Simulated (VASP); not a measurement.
Crystal: SnS.

```xyz
4
Lattice="2.0740 -5.7400 0.0000 2.0740 5.7400 0.0000 0.0000 0.0000 4.1770" Properties=species:S:1:pos:R:3 pbc="T T T"
Sn    2.0740   -4.3624    1.0442
Sn    2.0740    4.3624    3.1327
S     2.0740   -1.7335    1.0442
S     2.0740    1.7335    3.1327
```

Measurements of this composition are mostly on another form, of space group No. 62.

| Item | Value |
| --- | --- |
| Program | VASP 6.6.1 |
| Task | relaxation of cell and atoms |
| Functional | PBEsol |
| Potentials or basis | VASP PAW PBE potentials, release 64 (Sn_d, S) |
| Cutoff | 600 eV |
| k mesh | 4 × 4 × 4 |
| Occupations | gaussian, width 0.02 eV |
| Spin | no spin polarisation |

At the start: pressure -4.3 GPa; volume 24.86 Å³/atom.

Where does the relaxation end?

Over 17 steps the energy falls by 32.4 meV/atom and the volume is 23.13 Å³/atom (-7.0 %); space group Cmcm (No. 63, to 0.05 Å).

The path:
```csv
step,energy change (eV),largest force (eV/Å),pressure (GPa),volume (Å³)
1,0.0000,0.5191,-4.29,99.45
2,-0.1037,0.3279,1.93,90.16
3,-0.1164,0.2155,0.18,92.31
4,-0.1245,0.0957,0.13,92.13
5,-0.1245,0.0978,0.13,92.13
6,-0.1258,0.0881,0.02,92.36
7,-0.1278,0.0610,-0.28,93.06
8,-0.1287,0.0450,0.01,92.75
9,-0.1287,0.0514,0.08,92.68
10,-0.1290,0.0406,0.07,92.68
11,-0.1293,0.0175,0.06,92.68
12,-0.1295,0.0106,-0.07,92.84
13,-0.1295,0.0095,-0.09,92.86
14,-0.1296,0.0186,-0.01,92.69
15,-0.1296,0.0202,0.01,92.65
16,-0.1297,0.0070,0.01,92.55
17,-0.1297,0.0032,0.01,92.52
```

Final structure:
```yaml
crystal:
  lattice:
    - [2.01914, -5.67227, 0.00000]
    - [2.01914, 5.67227, 0.00000]
    - [0.00000, 0.00000, 4.03918]
  atoms:
    - { symbol: Sn, position: [0.87536, 0.12464, 0.25000] }
    - { symbol: Sn, position: [0.12464, 0.87536, 0.75000] }
    - { symbol: S, position: [0.64726, 0.35274, 0.25000] }
    - { symbol: S, position: [0.35274, 0.64726, 0.75000] }
```

Caveat: the PAW data sets were made with another functional, which shifts forces and pressure a little.

Cost: the PBEsol cell relaxation behind this (4 atoms in its input) took 6.4 min of wall time on one MPI rank of Intel Xeon 6975P-C (Granite Rapids). The command was `mpirun -np 1 vasp_std > vasp.out`. The host was shared with other jobs.
